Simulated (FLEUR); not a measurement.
## PbI2: equation of state with PBE

The system is PbI2.

```
Pb I
1.0
     4.55500    0.00000    0.00000
    -2.27750    3.94475    0.00000
     0.00000    0.00000    6.97700
Pb I
1 2
Direct
  0.00000 0.00000 0.00000
  0.66667 0.33333 0.73500
  0.33333 0.66667 0.26500
```

```json
{
 "Program": "FLEUR MaX-R8.1 (later development tree)",
 "Task": "equation of state",
 "Functional": "PBE",
 "Potentials or basis": "all-electron",
 "Basis": "FLAPW",
 "Kmax": "4.1 1/bohr",
 "k mesh": "7 × 7 × 4",
 "Occupations": "fermi-dirac, width 0.05 eV",
 "Spin": "no spin polarisation",
 "Gmax": "12.7 1/bohr",
 "Muffin-tin radii": "Pb 2.66, I 2.58 bohr",
 "lmax": "Pb 11, I 11",
 "Local orbitals a species": "Pb 5, I 6"
}
```

```yaml
Equilibrium_volume: "44.72 Å³/atom (rough: see the caveat)"
Bulk_modulus_at_fixed_shape_and_positions: 23 GPa (rough)
```

Energy against volume, from the lowest point:
| volume (Å³/atom) | energy (meV/atom) |
| --- | --- |
| 39.281 | 60.96 |
| 40.117 | 41.91 |
| 40.953 | 26.92 |
| 41.788 | 15.58 |
| 42.624 | 7.52 |
| 43.460 | 2.45 |
| 44.296 | 0.00 |

Caveat: the minimum lies near or beyond the end of the volumes run; the cell was scaled at fixed shape and fractional positions, which overstates the stiffness of a crystal with free parameters, most of all of layers and chains; this functional lacks dispersion, which binds the layers, so the pressure and a relaxed spacing across them are unreliable. Spin-orbit coupling is left out, which matters for the levels of I, Pb.
